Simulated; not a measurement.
Calculated gradients around a point defect for CdS with Cl replacing S

Defect: Cl replacing S, cell charge +1, 54 atoms; a supercell of CdS (zinc blende type, F-43m) built from a structure deposited in the COD, with all atoms left at the host's positions.

```cif
data_Cd27S26Cl
_symmetry_space_group_name_H-M 'F-43m'
_symmetry_Int_Tables_number 216
_cell_length_a 17.4990
_cell_length_b 17.4990
_cell_length_c 17.4990
_cell_angle_alpha 90.000
_cell_angle_beta 90.000
_cell_angle_gamma 90.000
loop_
_atom_site_label
_atom_site_type_symbol
_atom_site_symmetry_multiplicity
_atom_site_Wyckoff_symbol
_atom_site_fract_x
_atom_site_fract_y
_atom_site_fract_z
Cd1 Cd 16 e 0.4167 0.0833 0.4167
Cd3 Cd 24 g 0.7500 0.0833 0.7500
Cd5 Cd 48 h 0.7500 0.9167 0.5833
Cd14 Cd 4 d 0.7500 0.7500 0.7500
Cd18 Cd 16 e 0.0833 0.5833 0.9167
Cl Cl 4 a 0.5000 0.0000 0.5000
S29 S 48 h 0.6667 0.0000 0.6667
S32 S 16 e 0.8333 0.8333 0.6667
S36 S 16 e 0.1667 0.6667 0.8333
S42 S 24 f 0.0000 0.6667 0.0000
```

One atom of each set is listed; the run and its k-mesh use a cell of 54 atoms with edges of 12.37, 12.37, 12.37 Å.

The numbers come from a DFT calculation (PBE, plane waves and PAW, scalar-relativistic, 420 eV cutoff, Γ-centred 2×2×2 k-points, Fermi–Dirac smearing 0.01 eV, cell charge +1).

C_Q = eQV_zz/h, which is 24.18 MHz for Q = 1 b and V_zz = 10²¹ V/m²; η = (V_xx − V_yy)/V_zz.

Moments used: Q(35Cl) = -81.12 mb; Q(33S) = -69.40 mb. A dash for C_Q marks nuclei without such a moment.

Question: List the sites by distance from the defect with their parameters.

Answer: The run is not spin-polarised.

```json
{"site": "Cl", "atoms alike": "1", "distance (Å)": "0.00", "to the next image (Å)": "12.37", "V_zz (10²¹ V/m²)": "0.00", "η": "–", "C_Q (MHz)": "0"}
{"site": "Cd1", "atoms alike": "4", "distance (Å)": "2.53", "to the next image (Å)": "10.41", "V_zz (10²¹ V/m²)": "9.89", "η": "0.00", "C_Q (MHz)": "–"}
{"site": "S29", "atoms alike": "12", "distance (Å)": "4.12", "to the next image (Å)": "8.25", "V_zz (10²¹ V/m²)": "1.98", "η": "0.10", "C_Q (MHz)": "-3.33"}
{"site": "Cd5", "atoms alike": "12", "distance (Å)": "4.84", "to the next image (Å)": "8.63", "V_zz (10²¹ V/m²)": "0.56", "η": "0.93", "C_Q (MHz)": "–"}
{"site": "S42", "atoms alike": "6", "distance (Å)": "5.83", "to the next image (Å)": "9.22", "V_zz (10²¹ V/m²)": "-0.19", "η": "0.19", "C_Q (MHz)": "0.311"}
{"site": "Cd3", "atoms alike": "6", "distance (Å)": "6.36", "to the next image (Å)": "6.36", "V_zz (10²¹ V/m²)": "-0.92", "η": "0.24", "C_Q (MHz)": "–"}
{"site": "S32", "atoms alike": "4", "distance (Å)": "7.14", "to the next image (Å)": "7.14", "V_zz (10²¹ V/m²)": "-0.37", "η": "0.00", "C_Q (MHz)": "0.615"}
{"site": "Cd14", "atoms alike": "1", "distance (Å)": "7.58", "to the next image (Å)": "7.58", "V_zz (10²¹ V/m²)": "0.00", "η": "–", "C_Q (MHz)": "–"}
```

The nearest sites are listed, then the nearest (where missing) and the farthest of each element: 8 of 10 sites, with |V_zz| up to 0.43 on the others.

In the pure host every site is cubic and has no gradient, so all of these come from the defect and its images.

The impurity has 4 Cd at 2.53 Å.

The defect repeats with the cell of 54 atoms, so it feels its images. Cd3, S32 and Cd14 lie about as near to a second image as to the first, so V_zz and η there (zeros too) aren't those beside a lone defect. A uniform background compensates the cell's charge. Without spin–orbit coupling (the program notes it for Cd) the gradients can shift by some per cent, and by up to a factor of two as the program warns. The neighbours have not yet relaxed around the defect (largest force 1.3 eV/Å), and relaxing can change the values around it severalfold. Where η is near 1 the sign of V_zz means little.

Time and hardware: a run of the calculation behind this (54 atoms in its input) needed 72 s of wall time on 4 threads of Arm Neoverse V2, with a peak memory of 6.5 GiB. Command: `dft run input.yaml --threads 4 --pin off --max-ram 8192MiB --backend cpu --events-out ev --progress --plain --runs-dir out`. The machine was shared with other jobs. The program was a development build.
